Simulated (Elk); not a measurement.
Wanted: the native input for an Elk 11.2.3 (patched build) run.

```
Task                : band structure
Functional          : TB-mBJ
Potentials or basis : APW+lo
rgkmax              : 8
k mesh              : 9 × 9 × 2
Occupations         : fermi-dirac, width 0.05 eV
Spin                : no spin polarisation
Band path           : G-M-K-G-A-L-H-A
tasks               : [0, 21]
Muffin-tin radii    : Te 2.4, Mo 2.4 bohr
gmaxvr              : 14
lmaxapw             : 10
lmaxo               : 10
nrmtscf             : 1.5
nempty              : 8
epsengy             : 1e-05
maxscl              : 120
mixtype             : 1
beta0               : 0.15
metagga             : yes
```

Crystal: Te2Mo.

```
Te Mo
1.0
     3.51820    0.00000    0.00000
    -1.75910    3.04685    0.00000
     0.00000    0.00000   13.97360
Te Mo
4 2
Direct
  0.66667 0.33333 0.37900
  0.33333 0.66667 0.87900
  0.66667 0.33333 0.12100
  0.33333 0.66667 0.62100
  0.66667 0.33333 0.75000
  0.33333 0.66667 0.25000
```

These files were run (other wordings do the same):

elk.in

```
tasks
  0
  21

xctype
  100 208 12

rgkmax
  8.0

gmaxvr
  14.0

lmaxapw
  10

lmaxo
  10

nrmtscf
  1.5

nempty
  8

epsengy
  1e-05

maxscl
  120

stype
  3

swidth
  0.001837466

mixtype
  1

beta0
  0.15

metagga
  .true.

plot1d
  8 80
  0.0 0.0 0.0
  0.5 0.0 0.0
  0.3333333333 0.3333333333 0.0
  0.0 0.0 0.0
  0.0 0.0 0.5
  0.5 0.0 0.5
  0.3333333333 0.3333333333 0.5
  0.0 0.0 0.5

sppath
  './'

avec
  6.64843445166 0.00000000000 0.00000000000
  -3.32421722583 5.75771313054 0.00000000000
  0.00000000000 0.00000000000 26.40627697507

atoms
  2
  'Te.in'
  4
  0.6666666667 0.3333333333 0.3790000000   0.000 0.000 0.000
  0.3333333333 0.6666666667 0.8790000000   0.000 0.000 0.000
  0.6666666667 0.3333333333 0.1210000000   0.000 0.000 0.000
  0.3333333333 0.6666666667 0.6210000000   0.000 0.000 0.000
  'Mo.in'
  2
  0.6666666667 0.3333333333 0.7500000000   0.000 0.000 0.000
  0.3333333333 0.6666666667 0.2500000000   0.000 0.000 0.000

ngridk
  9 9 2
```

Te.in

```
 'Te'                                       : spsymb
 'tellurium'                                : spname
  -52.0000                                  : spzn
   232600.5708                              : spmass
  0.277350E-06    2.4000    40.9670    600    : rminsp, rmt, rmaxsp, nrmt
  17                                        : nstsp
   1   0   1   2.00000  T                   : nsp, lsp, ksp, occsp, spcore
   2   0   1   2.00000  T
   2   1   1   2.00000  T
   2   1   2   4.00000  T
   3   0   1   2.00000  T
   3   1   1   2.00000  T
   3   1   2   4.00000  T
   3   2   2   4.00000  T
   3   2   3   6.00000  T
   4   0   1   2.00000  T
   4   1   1   2.00000  T
   4   1   2   4.00000  T
   4   2   2   4.00000  F
   4   2   3   6.00000  F
   5   0   1   2.00000  F
   5   1   1   2.00000  F
   5   1   2   2.00000  F
   1                                        : apword
    0.1500   0  F                           : apwe0, apwdm, apwve
   0                                        : nlx
   5                                        : nlorb
   0   2                                    : lorbl, lorbord
    0.1500   0  F                           : lorbe0, lorbdm, lorbve
    0.1500   1  F
   1   2                                    : lorbl, lorbord
    0.1500   0  F                           : lorbe0, lorbdm, lorbve
    0.1500   1  F
   2   2                                    : lorbl, lorbord
    0.1500   0  F                           : lorbe0, lorbdm, lorbve
    0.1500   1  F
   2   2                                    : lorbl, lorbord
    0.1500   0  F                           : lorbe0, lorbdm, lorbve
   -1.5022   0  T
   0   2                                    : lorbl, lorbord
    0.1500   0  F                           : lorbe0, lorbdm, lorbve
   -0.5594   0  T
```

Mo.in

```
 'Mo'                                       : spsymb
 'molybdenum'                               : spname
  -42.0000                                  : spzn
   174887.9214                              : spmass
  0.308607E-06    2.4000    48.6428    600    : rminsp, rmt, rmaxsp, nrmt
  15                                        : nstsp
   1   0   1   2.00000  T                   : nsp, lsp, ksp, occsp, spcore
   2   0   1   2.00000  T
   2   1   1   2.00000  T
   2   1   2   4.00000  T
   3   0   1   2.00000  T
   3   1   1   2.00000  T
   3   1   2   4.00000  T
   3   2   2   4.00000  T
   3   2   3   6.00000  T
   4   0   1   2.00000  F
   4   1   1   2.00000  F
   4   1   2   4.00000  F
   4   2   2   3.00000  F
   4   2   3   2.00000  F
   5   0   1   1.00000  F
   1                                        : apword
    0.1500   0  F                           : apwe0, apwdm, apwve
   0                                        : nlx
   6                                        : nlorb
   0   2                                    : lorbl, lorbord
    0.1500   0  F                           : lorbe0, lorbdm, lorbve
    0.1500   1  F
   1   2                                    : lorbl, lorbord
    0.1500   0  F                           : lorbe0, lorbdm, lorbve
    0.1500   1  F
   2   2                                    : lorbl, lorbord
    0.1500   0  F                           : lorbe0, lorbdm, lorbve
    0.1500   1  F
   0   2                                    : lorbl, lorbord
    0.1500   0  F                           : lorbe0, lorbdm, lorbve
   -2.3643   0  T
   1   2                                    : lorbl, lorbord
    0.1500   0  F                           : lorbe0, lorbdm, lorbve
   -1.3863   0  T
   2   2                                    : lorbl, lorbord
    0.1500   0  F                           : lorbe0, lorbdm, lorbve
   -0.1404   0  T
```

Potentials or basis: APW+lo.

The run is started by

```sh
$ OMP_NUM_THREADS=8 elk
```

Results of the run:

| Quantity | Value |
| --- | --- |
| Band gap on the k mesh | 0.88 eV, indirect (least direct gap 1.07 eV) |
| Band gap along the path | 0.82 eV, indirect (least direct gap 1.07 eV) |

Caveat: this is a model potential without an energy functional, so only levels have meaning; spin-orbit coupling is left out, which moves the levels of the heavy elements; some core charge leaks from the spheres.

It took 14 min on 8 threads of Arm Neoverse V1, with other jobs on the host, peak memory 3.6 GiB.
